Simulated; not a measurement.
Space group Pm-3m (No. 221). a = 4.093 Å, b = 4.093 Å, c = 4.093 Å, α = 90.00°, β = 90.00°, γ = 90.00°
```
atom site symmetry x y z
  Pt    3c    4/mm.m  0.0000  0.5000  0.5000
  Pb    1a m-3m  0.0000  0.0000  0.0000
```

Equation of state of this Pt$_{3}$Pb structure (not necessarily the ground state), with shape and atoms relaxed at each volume where symmetry leaves them free. It has no gap at any of these volumes. All numbers below come from DFT r2SCAN, scalar-relativistic, plane waves, PAW.

Plane waves to 500 eV, a k mesh through Γ of 10×10×10 on the computed 4-atom cell and Gaussian smearing (0.10 eV); no spin polarisation.

```csv
V (Å³/atom),E − E(largest V) (meV/atom),P (GPa)
16.118,9.27,14.06
16.632,-23.00,6.32
17.146,-32.70,-0.04
17.661,-23.92,-5.25
18.175,0.00,-9.50
```

Question: Fit a third-order Birch–Murnaghan equation to E(V).

Answer: V0 = 17.14 Å³/atom, B0 = 192 GPa, B0' = 5.7.

Spin-orbit coupling is left out, which matters for the bands of heavy elements.

Cost: 5 runs of about 3.4 core-minutes in all, on Arm Neoverse V1 (shared hosts).